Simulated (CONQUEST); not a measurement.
CdTe:

```xyz
4
Lattice="4.5326 0.0000 0.0000 0.0000 4.5326 0.0000 0.0000 0.0000 6.4100" Properties=species:S:1:pos:R:3 pbc="T T T"
Te    2.2350    0.0044    4.7565
Te    4.5013    2.2707    1.5515
Cd    2.2470    2.2735    3.2266
Cd    4.5133    0.0072    0.0216
```

The cell isn't the ideal one: atoms moved at random, drawn with an rms of 0.05 Å.

Program: CONQUEST 1.3. Alike in all runs: task single point; level PBE; no spin polarisation; cell atoms moved at random, drawn with an rms of 0.05 Å. Hardware: 1 thread of Intel(R) Xeon(R) 6975P-C (Granite Rapids) (shared host).

Question: Order these runs on this cell by their wall time, lowest first.
A. potentials or basis PseudoDojo NC PBE, SZ, grid cutoff 120 Ha; k mesh 6 × 6 × 4; smearing fermi-dirac 0.05 eV; solver diagonalisation; SCF tolerance 1e-06
B. potentials or basis PseudoDojo NC PBE, SZ, linear scaling with L range 14 bohr, grid cutoff 120 Ha; smearing none (density matrix without k points); solver linear scaling; SCF tolerance 1e-05
C. potentials or basis PseudoDojo NC PBE, SZ, linear scaling with L range 20 bohr, grid cutoff 120 Ha; smearing none (density matrix without k points); solver linear scaling; SCF tolerance 1e-05

Answer: A (10 s), B (68 s), C (200 s).

Caveats: the atomic basis is small; the density matrix is cut off at a finite range, which raises the energy and shifts forces and pressure (some runs).
